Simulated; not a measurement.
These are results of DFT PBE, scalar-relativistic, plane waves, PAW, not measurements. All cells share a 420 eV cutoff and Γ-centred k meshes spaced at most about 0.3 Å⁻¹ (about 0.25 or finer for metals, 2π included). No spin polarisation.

Each guess is relaxed in cell and atoms at zero pressure, on a coarse mesh first where it starts far from rest and then on a converged one. The steps can't lower the symmetry of the start, but it can rise. Energies are static (0 K, no zero-point motion).

Two unrelaxed guesses for Bi2Te2O:

A.

```cif
data_structure
_symmetry_space_group_name_H-M 'P6/mmm'
_symmetry_Int_Tables_number 191
_cell_length_a 5.5226
_cell_length_b 5.5226
_cell_length_c 8.1595
_cell_angle_alpha 90.000
_cell_angle_beta 90.000
_cell_angle_gamma 120.000
_cell_volume 215.52
loop_
_atom_site_label
_atom_site_type_symbol
_atom_site_symmetry_multiplicity
_atom_site_Wyckoff_symbol
_atom_site_fract_x
_atom_site_fract_y
_atom_site_fract_z
_atom_site_occupancy
Bi1 Bi 2 e 0.00000 0.00000 0.64373 1
Te1 Te 2 e 0.00000 0.00000 0.88450 1
O1 O 1 b 0.00000 0.00000 0.50000 1
```

B.

```cif
data_structure
_symmetry_space_group_name_H-M 'P4/mbm'
_symmetry_Int_Tables_number 127
_cell_length_a 8.3915
_cell_length_b 8.3915
_cell_length_c 4.7966
_cell_angle_alpha 90.000
_cell_angle_beta 90.000
_cell_angle_gamma 90.000
_cell_volume 337.76
loop_
_atom_site_label
_atom_site_type_symbol
_atom_site_symmetry_multiplicity
_atom_site_Wyckoff_symbol
_atom_site_fract_x
_atom_site_fract_y
_atom_site_fract_z
_atom_site_occupancy
Bi1 Bi 4 g 0.11420 0.61420 0.00000 1
Te1 Te 4 h 0.68120 0.18120 0.50000 1
O1 O 2 a 0.50000 0.50000 0.00000 1
```

Problem. Which guess leads to the lower structure, and by how much?

Solution. B ends lower, by 127 meV/atom. A: P6/mmm at 43.1 Å³/atom → P6/mmm at 28.9 Å³/atom; B: P4/mbm at 33.8 Å³/atom → P4/mbm at 28.2 Å³/atom. Counting O or Te atoms around Bi (for each partner element, those within 1.25 times its shortest distance or 1.15 times the sum of covalent radii, where it is the nearest in units of that sum or under 1.3; a plus sign parts groups by distance over the sum of covalent radii), the end of A has Bi 1+1 and the end of B has Bi 4. The end of A and the end of B both hold Te–Te pairs. End of A. Conventional cell: a = 3.462 Å, c = 13.925 Å. Bi has 1 O at 2.08 Å and 1 Te at 3.44 Å; around Te lie 1 Te at 2.88 Å, 1 Bi at 3.44 Å and 6 Te at 3.46 Å; O is surrounded by 2 Bi at 2.08 Å. End of B. Conventional cell: a = 6.635 Å, c = 6.416 Å. Bi is surrounded by 2 O at 2.42 Å and 2 Te at 3.22 Å; around Te lie 1 Te at 2.92 Å, 2 Bi at 3.22 Å and 4 Te at 3.55 Å; O has 4 Bi at 2.42 Å.

Ends held by symmetry can be saddle points. Neither end is the lowest form computed: that has space group P4/nmm (No. 129), is reached from a Materials Project cell and lies 269 meV/atom below the better end. Spin–orbit coupling, which can matter for Bi and Te, is left out. Some candidate types were left out of the draw beforehand, so a known form may be missing.
